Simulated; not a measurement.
# AgI: response to strain

Aim: deform AgI (zz strain of -2 %) and compute stress, forces and field gradients with LAPW, PAW and all-electron datasets made for the crystal.

Program: an electronic-structure code. Level of theory: DFT PBEsol, scalar-relativistic. These are calculated values, not measurements.

### 1 Starting point

Symmetry: P4/nmm, No. 129, tetragonal system. Conventional cell: a = 4.580 Å, b = 4.580 Å, c = 6.000 Å, α = 90.00°, β = 90.00°, γ = 90.00°. Ag (site symmetry -4m2) is surrounded by 4 I at 2.91 Å and 4 Ag at 3.24 Å. Around I (site symmetry 4mm) lie 4 Ag at 2.91 Å.

As a file:

```
Ag I
1.0
     4.58000    0.00000    0.00000
     0.00000    4.58000    0.00000
     0.00000    0.00000    6.00000
Ag I
2 2
Direct
  0.00000 0.00000 0.00000
  0.50000 0.50000 0.00000
  0.50000 0.00000 0.30000
  0.00000 0.50000 0.70000
```

Atoms are numbered in the order of the input: Ag1, Ag2, I3, I4.

### 2 The deformed structure

Space group P4/nmm before, P4/nmm after.

### 3 All-electron LAPW

Input file input.yaml:

```yaml
crystal:
  lattice:
    - [4.58, 0.0, 0.0]
    - [0.0, 4.58, 0.0]
    - [0.0, 0.0, 5.88]
  atoms:
    - { symbol: Ag, position: [0.0, 0.0, 0.0] }
    - { symbol: Ag, position: [0.5, 0.5, 0.0] }
    - { symbol: I, position: [0.5, 0.0, 0.3] }
    - { symbol: I, position: [0.0, 0.5, 0.7] }
kpoints:
  mp_grid: { grid: [5, 5, 4] }
  band_path:
    path:
      - [0.0, 0.0, 0.0]
      - [0.0, 0.5, 0.0]
      - [0.5, 0.5, 0.0]
      - [0.0, 0.0, 0.0]
      - [0.0, 0.0, 0.5]
      - [0.0, 0.5, 0.5]
      - [0.5, 0.5, 0.5]
      - [0.0, 0.0, 0.5]
      - [0.0, 0.5, 0.0]
    npoints: 5
scf:
  occupations: { method: fermi_dirac, width: 0.01 }
hamiltonian:
  xc: pbesol
  pseudopotentials: { kind: all_electron, lapw: { basis_error: 0.001 } }
output:
  forces: true
  stress: true
  eigenvalues: true
```

Launch:

```bash
$ dft run input.yaml --threads 1 --pin off --max-ram 6144MiB --backend cpu --events-out ev --progress --plain --runs-dir out
```

What it wrote:

```text
LAPW: plane waves up to 7.803 Å⁻¹, error target 1.0e-3 eV per atom; small_component_spin mean_spin; Ag in spheres of 1.467 Å, 19 of its electrons in bands, Dirac shells []; I in spheres of 1.424 Å, 25 of its electrons in bands, Dirac shells []
Engine: dft
Pseudopotentials: kind: all_electron
Pseudopotential: Ag, LAPW, valence charge 19, Koelling and Harmon's equation, gaussian nucleus
Pseudopotential: I, LAPW, valence charge 25, Koelling and Harmon's equation, gaussian nucleus
Functional definition: PBEsol
  exchange = pbesol_x
  correlation = pbesol_c
Crystal: 4 atoms, lattice volume = 123.341 Å³
Basis set: ecut = 231.98925402142495 eV, 1011 PW (Γ), exchange–correlation at level 2
Bands: 53, of which v1, the nominal top of the filled ones, is band 44 counted from 1 (43 counted from 0)
Symmetry: 16 space group operations
Space group: P4/nmm (ITA 129), of the structure as read, at distance tolerance 5.0e-5 Å
k-points: 18 of 100
Non-local potential: Ag, projectors of the file, none
Non-local potential: I, projectors of the file, none
Initial density: superposition of atomic densities (chi_scale 0.1, normalization cell, long waves kept (reshape's long-wave potential 0.08 eV rms))
Initial wavefunctions: plane waves of lowest kinetic energy (no species holds an atomic orbital)
Functional: x = pbesol(κ = 0.804, μ = 0.12345679012345678), c = pbesol(β = 0.046)
iter 1 solved again at ethr=2.99e-4 eV; its pass at ethr=1.00e-1 eV (dr2=2.63e-1 eV) is discarded
SCF iter   1: F=—  HF=-676299.547514 eV  |F-HF|=—  |Δ(HF+E_count)|=         —  Δρ=1.11e-2  dr2=2.65e-1  ethr=2.99e-4  ⟨swp⟩=3.0  Hψ=6238  notcnv=0
preconditioner: auto → Resta (q_TF=auto, 2.579 Å⁻¹)  ε∞=5.2  [insulator: Δε(μ)=1.034 eV  Ē_g=9.745 eV  σ=0.010 eV  W_gap=1.00  n_scr=36 (ndim 8)  ℏωp=20.1 eV  f_vac=0.176  D(μ)=0.00/eV (n_scr^D=0)  ε∞_Penn≈5.2]
SCF iter   2: F=—  HF=-676299.358219 eV  |F-HF|=—  |Δ(HF+E_count)|=   1.89e-1  Δρ=4.40e-3  dr2=4.46e-2  ethr=2.99e-4  ⟨swp⟩=3.0  Hψ=3167  notcnv=0
SCF iter   3: F=—  HF=-676299.308201 eV  |F-HF|=—  |Δ(HF+E_count)|=   5.00e-2  Δρ=4.03e-3  dr2=3.07e-2  ethr=5.07e-5  ⟨swp⟩=2.9  Hψ=2964  notcnv=0
SCF iter   4: F=—  HF=-676299.302070 eV  |F-HF|=—  |Δ(HF+E_count)|=         —  Δρ=1.18e-3  dr2=3.10e-3  ethr=3.49e-5  ⟨swp⟩=2.0  Hψ=2924  notcnv=0
the basis was enlarged: its passes take 68.4 KiB over the memory plan, 1 of 1 planned eigensolver slots
iter 5 solved again at ethr=1.62e-7 eV; its pass at ethr=3.52e-6 eV (dr2=1.42e-4 eV) is discarded
SCF iter   5: F=—  HF=-676299.302127 eV  |F-HF|=—  |Δ(HF+E_count)|=   5.67e-5  Δρ=2.37e-4  dr2=1.42e-4  ethr=1.62e-7  ⟨swp⟩=2.0  Hψ=4839  notcnv=0
SCF iter   6: F=—  HF=-676299.302162 eV  |F-HF|=—  |Δ(HF+E_count)|=   3.53e-5  Δρ=1.01e-4  dr2=2.20e-5  ethr=1.62e-7  ⟨swp⟩=2.2  Hψ=2766  notcnv=0
SCF iter   7: F=—  HF=-676299.302171 eV  |F-HF|=—  |Δ(HF+E_count)|=   9.05e-6  Δρ=3.62e-5  dr2=3.45e-6  ethr=2.49e-8  ⟨swp⟩=2.9  Hψ=2792  notcnv=0
SCF iter   8: F=—  HF=-676299.302175 eV  |F-HF|=—  |Δ(HF+E_count)|=   4.26e-6  Δρ=1.16e-5  dr2=4.42e-7  ethr=3.92e-9  ⟨swp⟩=3.0  Hψ=2899  notcnv=0
SCF iter   9: F=-676299.302176 eV  HF=-676299.302176 eV  |F-HF|=3.03e-9  |Δ(HF+E_count)|=   4.45e-7  Δρ=4.84e-6  dr2=6.07e-8  ethr=5.02e-10  ⟨swp⟩=3.0  Hψ=2893  notcnv=0
SCF 1 converged in 9 iterations: F = -676299.302176 eV  dr2 = 6.07e-8
NSCF: frozen V_eff on 41 k-points
SCF converged after 9 iterations
Free energy (F): -676299.302176 eV
Harris-Foulkes:  -676299.302176 eV  (|F-HF|=3.03e-9)
Internal energy: -676299.302176 eV  (E = F + TS)
E sigma→0 (E₀):  -676299.302176 eV
Fermi energy:    10.040324 eV
--- Per-component energies (eV) ---
  E_band       = -3379.936213
  E_kinetic    = 712009.774527
  E_xc         = -17712.035119
  E_electrostatic = -1370597.041584  (all electrons and nuclei)
  E_smearing   = -0.000000  (= −TS)
  E_closure    = 0.000000  (closes the sum)
  E_atoms      = -676288.522541  (free atoms, spherical and without spin; not in F)
  Σ components = -676299.302176   (vs F -676299.302176, Δ=0.00e0)
  Basis errors (estimates in eV, not in F): energy 4.3e-4 per atom: plane waves 3.9e-4 (2.2e-4 summed), levels above the bands 0.0e0, relativity 1.5e-8, radial functions 3.1e-5, core shells 3.2e-7; eigenvalues (radial functions only) 1.2e-6; not estimated: angular momenta, meshes, grids; target (lapw.basis_error) 1.0e-3; muffin-tin radii Ag 1.467 Å, I 1.424 Å
--- Forces (eV/Å), atoms counted from 1 ---
  atom   1  Ag    -0.00000000     0.00000000     0.00000000
  atom   2  Ag     0.00000000     0.00000000    -0.00000000
  atom   3  I     -0.00000000     0.00000000    -0.32426317
  atom   4  I      0.00000000     0.00000000     0.32426317
  max |Σ_I F_I| component: 2.17e-19 eV/Å
--- Stress (GPa, compression-positive) ---
       -1.839120       0.000000      -0.000000
        0.000000      -1.839120       0.000000
       -0.000000       0.000000      -0.975313
  P = ⅓ Tr σ = -1.5512 GPa (-15.512 kbar)
--- Band table (eV; the first three rows and the last of 18) ---
  k-point 0: bands = ["-165.3027", "-165.3027", "-112.3836", "-112.3836", "-112.3572", "-112.3572", "-112.3572", "-112.3572", "-81.1603", "-81.1583", "-44.7104", "-44.7104", "-44.6906", "-44.6906", "-44.6880", "-44.6846", "-35.2892", "-35.2889", "-35.2842", "-35.2842", "-35.2835", "-35.2835", "-35.2621", "-35.2615", "-35.2602", "-35.2594", "-3.4556", "-2.7797", "4.6037", "5.2201", "5.2313", "5.2313", "5.4613", "5.8741", "5.8741", "6.4865", "6.7133", "6.7944", "7.1457", "7.4690", "7.4690", "8.6644", "9.4476", "9.4476", "10.6261", "12.6212", "13.3893", "14.6584", "14.6584", "15.6425", "18.3098", "18.7664", "19.0782"]
  k-point 1: bands = ["-165.3027", "-165.3027", "-112.3836", "-112.3836", "-112.3572", "-112.3572", "-112.3572", "-112.3572", "-81.1603", "-81.1583", "-44.7104", "-44.7104", "-44.6906", "-44.6906", "-44.6880", "-44.6846", "-35.2892", "-35.2889", "-35.2843", "-35.2843", "-35.2835", "-35.2835", "-35.2620", "-35.2616", "-35.2602", "-35.2594", "-3.3741", "-2.8705", "4.6414", "5.1142", "5.1339", "5.1339", "5.4618", "5.9602", "5.9602", "6.5019", "6.7132", "6.7662", "7.1458", "7.6869", "7.6869", "8.4552", "9.1429", "9.1429", "11.4899", "12.8007", "13.5516", "14.7178", "14.9295", "14.9295", "17.4178", "18.6490", "18.6490"]
  k-point 2: bands = ["-165.3027", "-165.3027", "-112.3836", "-112.3836", "-112.3572", "-112.3572", "-112.3572", "-112.3572", "-81.1603", "-81.1583", "-44.7104", "-44.7104", "-44.6906", "-44.6906", "-44.6880", "-44.6846", "-35.2893", "-35.2889", "-35.2843", "-35.2843", "-35.2834", "-35.2834", "-35.2619", "-35.2617", "-35.2602", "-35.2595", "-3.2393", "-3.0146", "4.7329", "4.9562", "5.0575", "5.0575", "5.4622", "6.0212", "6.0212", "6.5174", "6.7131", "6.7187", "7.1458", "8.0688", "8.0688", "8.3626", "8.6835", "8.6835", "12.7675", "13.1596", "13.3429", "13.8909", "15.2833", "15.2833", "16.2707", "17.7938", "17.7938"]
  k-point 17: bands = ["-165.3027", "-165.3027", "-112.3836", "-112.3836", "-112.3572", "-112.3572", "-112.3572", "-112.3572", "-81.1594", "-81.1592", "-44.7121", "-44.7102", "-44.6910", "-44.6891", "-44.6865", "-44.6861", "-35.2890", "-35.2890", "-35.2843", "-35.2843", "-35.2837", "-35.2836", "-35.2616", "-35.2616", "-35.2599", "-35.2598", "-2.9491", "-2.9240", "4.9595", "5.1557", "5.5143", "5.5241", "5.7355", "5.7484", "6.0777", "6.1105", "6.4267", "6.5174", "6.5536", "6.6008", "7.1044", "7.6224", "7.7763", "8.2558", "13.4800", "13.9562", "14.1921", "14.8648", "16.7859", "17.1152", "17.1898", "17.8197", "18.2300"]
```

Wall time 33 s (1 thread of Intel Xeon Platinum 8488C (Sapphire Rapids), shared host); peak memory 0.45 GiB.

In short: pressure -1.55 GPa; gap 1.18 eV, direct at Γ; largest force 0.324 eV/Å.

### 4 Frozen-core PAW

Input file input.yaml:

```yaml
crystal:
  lattice:
    - [4.58, 0.0, 0.0]
    - [0.0, 4.58, 0.0]
    - [0.0, 0.0, 5.88]
  atoms:
    - { symbol: Ag, position: [0.0, 0.0, 0.0] }
    - { symbol: Ag, position: [0.5, 0.5, 0.0] }
    - { symbol: I, position: [0.5, 0.0, 0.3] }
    - { symbol: I, position: [0.0, 0.5, 0.7] }
kpoints:
  mp_grid: { grid: [5, 5, 4] }
scf:
  occupations: { method: fermi_dirac, width: 0.01 }
hamiltonian:
  xc: pbesol
  pseudopotentials: { kind: paw }
output:
  forces: true
  stress: true
  eigenvalues: true
  efg: { contact_densities: true }
```

Launch:

```bash
$ dft run input.yaml --threads 1 --pin off --max-ram 6144MiB --backend cpu --events-out ev --progress --plain --runs-dir out
```

What it wrote:

```text
Ag, I: output.efg is read without spin–orbit coupling, which moves field gradients at and beside such atoms by some per cent and up to a factor of two; PAW files take it under magnetization.noncollinear and magnetization.spin_orbit
[... 1 set-up line as earlier in the session ...]
Pseudopotentials: kind: paw
Pseudopotential: Ag, paw, valence charge 19, recommended cutoff 420 eV (normal)
Pseudopotential: I, paw, valence charge 17, recommended cutoff 420 eV (normal)
[... 3 set-up lines as earlier in the session ...]
Crystal: 4 atoms, lattice volume = 123.341 Å³
Basis set: ecut = 420 eV, 2395 PW (Γ), exchange–correlation on 64×64×80 points (8 copies of the dense FFT grid, shifted against one another)
Bands: 44, of which v1, the nominal top of the filled ones, is band 36 counted from 1 (35 counted from 0)
[... 2 set-up lines as earlier in the session ...]
k-points: 18 of 100
Non-local potential: Ag, projectors of the file, l = 0: 3, l = 1: 2, l = 2: 2, l = 3: 1
Non-local potential: I, projectors of the file, l = 0: 2, l = 1: 2, l = 2: 2, l = 3: 2
PAW form: soft (Blöchl's): semilocal exchange-correlation on the pseudo side does not see the compensation charge
PAW frozen core: Ag, regenerated for the run's functional, and the local potential with it (the file was generated under x = pbe(κ = 0.804, μ = 0.2195149727645171), c = pbe(β = 0.06672455060314922))
PAW frozen core: I, regenerated for the run's functional, and the local potential with it (the file was generated under x = pbe(κ = 0.804, μ = 0.2195149727645171), c = pbe(β = 0.06672455060314922))
PAW one-centre angular grid: Ag, 590 points (default); XC on 64 Gauss nodes
PAW one-centre angular grid: I, 590 points (default); XC on 64 Gauss nodes
Initial density: superposition of atomic densities (neutral atoms: chi_scale 0, normalization atom), corrected by the library's trained network
Initial wavefunctions: pseudopotential atomic-orbital guess
[... 1 set-up line as earlier in the session ...]
SCF iter   1: F=—  HF=-29909.780921 eV  |F-HF|=—  |Δ(HF+E_count)|=         —  Δρ=4.45e-3  dr2=2.46e-2  ethr=1.77e-3  ⟨swp⟩=8.1  Hψ=3463  notcnv=0
preconditioner: auto → Resta (q_TF=auto, 2.494 Å⁻¹)  ε∞=5.3  [insulator: Δε(μ)=1.135 eV  Ē_g=9.659 eV  σ=0.010 eV  W_gap=1.00  n_scr=28 (ndim 8)  ℏωp=20.1 eV  f_vac=0.138  D(μ)=0.00/eV (n_scr^D=0)  ε∞_Penn≈5.3]
SCF iter   2: F=—  HF=-29909.774395 eV  |F-HF|=—  |Δ(HF+E_count)|=   6.53e-3  Δρ=1.49e-3  dr2=4.04e-3  ethr=3.41e-5  ⟨swp⟩=2.2  Hψ=1327  notcnv=0  defer=44
SCF iter   3: F=—  HF=-29909.773700 eV  |F-HF|=—  |Δ(HF+E_count)|=   6.95e-4  Δρ=6.14e-4  dr2=6.31e-4  ethr=5.61e-6  ⟨swp⟩=2.6  Hψ=1187  notcnv=0  defer=26
automatic band count: iteration 3 solves 43 bands in place of 44: the levels show a gap, and the empty bands left out lie too high to hold charge; the band table lists the bands solved (type scf.n_extra_bands for more)
SCF iter   4: F=—  HF=-29909.773699 eV  |F-HF|=—  |Δ(HF+E_count)|=   1.57e-6  Δρ=1.65e-4  dr2=5.51e-5  ethr=8.76e-7  ⟨swp⟩=2.1  Hψ=1138  notcnv=0  defer=26
SCF iter   5: F=—  HF=-29909.773779 eV  |F-HF|=—  |Δ(HF+E_count)|=   8.00e-5  Δρ=5.92e-5  dr2=7.78e-6  ethr=7.65e-8  ⟨swp⟩=2.0  Hψ=1069  notcnv=0  defer=26
SCF iter   6: F=—  HF=-29909.773788 eV  |F-HF|=—  |Δ(HF+E_count)|=   9.29e-6  Δρ=1.42e-5  dr2=3.65e-7  ethr=1.08e-8  ⟨swp⟩=2.0  Hψ=1062  notcnv=0  defer=26
SCF iter   7: F=-29909.773789 eV  HF=-29909.773789 eV  |F-HF|=2.45e-8  |Δ(HF+E_count)|=   8.30e-7  Δρ=4.47e-6  dr2=2.32e-8  ethr=1.39e-10  ⟨swp⟩=10.5  Hψ=3438  notcnv=0
SCF 1 converged in 7 iterations: F = -29909.773789 eV  dr2 = 2.32e-8
SCF converged after 7 iterations
Free energy (F): -29909.773789 eV
Harris-Foulkes:  -29909.773789 eV  (|F-HF|=2.45e-8)
Internal energy: -29909.773789 eV  (E = F + TS)
E sigma→0 (E₀):  -29909.773789 eV
Fermi energy:    8.591810 eV
--- Per-component energies (eV) ---
  E_band       = -1474.671417
  E_kinetic    = 1432.963020
  E_local      = -10743.975901  (includes V_loc(G=0)·N_el)
  E_nonlocal   = -7.755744
  E_hartree    = 5113.832622
  E_xc         = -618.110936
  E_vxc        = -720.791972  (∫ρ·V_xc dr)
  E_paw        = -17146.528826  (= ΣΔE_a)
  E_vpaw       = -1662.780713  (= ΣTr[D̂ρ^β])
  E_aug_tail   = 0.000599  (compensation charges beyond the density's cutoff)
  E_ewald      = -7941.668386
  E_core_change = 1.469762  (= ΣΔE_core)
  E_smearing   = -0.000000  (= −TS)
  E_closure    = 0.000000  (closes the sum)
  Σ components = -29909.773789   (vs F -29909.773789, Δ=0.00e0)
--- Forces (eV/Å), atoms counted from 1 ---
  atom   1  Ag    -0.00000000     0.00000000     0.00000000
  atom   2  Ag     0.00000000     0.00000000     0.00000000
  atom   3  I     -0.00000000     0.00000000    -0.32573676
  atom   4  I     -0.00000000     0.00000000     0.32573676
  max |Σ_I F_I| component: 1.63e-19 eV/Å
--- Stress (GPa, compression-positive) ---
       -1.847998       0.000000      -0.000000
        0.000000      -1.847998       0.000000
       -0.000000       0.000000      -0.985901
  P = ⅓ Tr σ = -1.5606 GPa (-15.606 kbar)
--- PAW observables at the nuclei: V_zz in 10²¹ V/m², potentials from the cell's mean, atoms counted from 1 ---
  atom   1  Ag V_zz =    -0.403205   η = 0.0000   by run symmetry: allowed
            electrostatic potential = -7474.964277 V   contact ρ = 946956.859846 e/Å³
  atom   2  Ag V_zz =    -0.403205   η = 0.0000   by run symmetry: allowed
            electrostatic potential = -7474.964277 V   contact ρ = 946956.859846 e/Å³
  atom   3  I  V_zz =    +9.402666   η = 0.0000   by run symmetry: allowed
            electrostatic potential = -8888.776096 V   contact ρ = 1601689.965943 e/Å³
  atom   4  I  V_zz =    +9.402666   η = 0.0000   by run symmetry: allowed
            electrostatic potential = -8888.776096 V   contact ρ = 1601689.965943 e/Å³
--- Band table (eV; the first three rows and the last of 18) ---
  k-point 0: bands = ["-82.6093", "-82.6073", "-46.1606", "-46.1606", "-46.1408", "-46.1408", "-46.1371", "-46.1337", "-36.7427", "-36.7423", "-36.7366", "-36.7366", "-36.7358", "-36.7358", "-36.7117", "-36.7111", "-36.7099", "-36.7091", "-4.9031", "-4.2273", "3.1554", "3.7724", "3.7841", "3.7841", "4.0141", "4.4265", "4.4265", "5.0401", "5.2662", "5.3471", "5.6987", "6.0212", "6.0212", "7.2154", "7.9995", "7.9995", "9.1772", "11.1725", "11.9404", "13.2105", "13.2105", "14.1948", "16.8610"]
  k-point 1: bands = ["-82.6093", "-82.6073", "-46.1606", "-46.1606", "-46.1408", "-46.1408", "-46.1371", "-46.1337", "-36.7427", "-36.7423", "-36.7366", "-36.7366", "-36.7358", "-36.7358", "-36.7116", "-36.7112", "-36.7099", "-36.7091", "-4.8216", "-4.3181", "3.1932", "3.6665", "3.6866", "3.6866", "4.0146", "4.5128", "4.5128", "5.0554", "5.2661", "5.3189", "5.6987", "6.2389", "6.2389", "7.0063", "7.6948", "7.6948", "10.0409", "11.3519", "12.1028", "13.2697", "13.4817", "13.4817", "15.9694"]
  k-point 2: bands = ["-82.6093", "-82.6073", "-46.1606", "-46.1606", "-46.1408", "-46.1408", "-46.1371", "-46.1337", "-36.7427", "-36.7423", "-36.7366", "-36.7366", "-36.7358", "-36.7358", "-36.7115", "-36.7113", "-36.7099", "-36.7091", "-4.6868", "-4.4622", "3.2848", "3.5082", "3.6102", "3.6102", "4.0151", "4.5739", "4.5739", "5.0710", "5.2660", "5.2713", "5.6987", "6.6206", "6.6206", "6.9137", "7.2356", "7.2356", "11.3179", "11.7108", "11.8947", "12.4427", "13.8356", "13.8356", "14.8224"]
  k-point 17: bands = ["-82.6084", "-82.6082", "-46.1623", "-46.1604", "-46.1412", "-46.1393", "-46.1356", "-46.1352", "-36.7424", "-36.7424", "-36.7367", "-36.7366", "-36.7360", "-36.7359", "-36.7112", "-36.7112", "-36.7096", "-36.7095", "-4.3967", "-4.3716", "3.5112", "3.7075", "4.0663", "4.0761", "4.2883", "4.3006", "4.6311", "4.6636", "4.9799", "5.0708", "5.1058", "5.1528", "5.6567", "6.1737", "6.3287", "6.8075", "12.0312", "12.5076", "12.7434", "13.4161", "15.3384", "15.6678", "15.7418"]
```

It took 6.7 s on 1 thread of Intel Xeon Platinum 8488C (Sapphire Rapids), shared host; peak memory 0.5 GiB.

In short: pressure -1.56 GPa; gap on the k mesh 1.18 eV; largest force 0.326 eV/Å; Vzz Ag1 -0.40 (η = 0.00), I3 9.40 (η = 0.00) (10²¹ V/m²).

(Continued in part 2 of 2.)
